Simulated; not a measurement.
One structure, 3 elements: TiH2, ZrH2, HfH2

Plane-wave DFT with scalar-relativistic PAW potentials, cutoff 420 eV, Γ-centred meshes chosen by cell and gap, Gaussian smearing with energies taken to zero width. Every cell was relaxed (cell and atoms) in a run of its own, within the symmetry of its start. Functional: PBE.

All members share space group I4/mmm and the same sites; only the element on one set of sites changes (Ti, Zr, Hf). Members needn't be the stable form of their composition. Energies over the elements, where given, are against the elements' standard states in the same functional (H₂, N₂, O₂ and halogens uncorrected, Hg as a solid). The first member:

Space group I4/mmm (No. 139). a = 3.203 Å, b = 3.203 Å, c = 4.204 Å, α = 90.00°, β = 90.00°, γ = 90.00°
```
atom site symmetry x y z
  Ti    2a     4/mmm  0.0000  0.0000  0.0000
   H    4d      -4m2  0.5000  0.0000  0.2500
```

Q: How do size, gap and binding change down the group?

A:
```csv
compound,V (Å³/atom),a (Å),c (Å),energy over elements (eV/atom)
TiH2,7.19,3.203,4.204,-0.494
ZrH2,9.20,3.535,4.417,-0.575
HfH2,8.75,3.494,4.302,-0.473
```

Over the series the volume has no steady trend down the group (least for Ti); all are metallic on the mesh; binding against the elements is strongest for Zr. Hf is no larger than Zr here (8.75 against 9.20 Å³/atom), as one expects from the lanthanide contraction and relativistic shrinking of 6s.

Spin-orbit coupling is left out, which matters for the bands of heavy elements.

Time and hardware: 7 timed runs behind this (inputs of 2 to 3 atoms) needed 4.1 to 41 s of wall time each (median 16 s), on 1 to 4 threads of Intel Xeon at 2.6 GHz (Ice Lake), where recorded. Launch command of the longest: `dft run input.yaml --threads 1 --pin off --max-ram 2560MiB --backend cpu --events-out ev --progress --plain --runs-dir out`. Some hosts were shared, and the program was a development build.
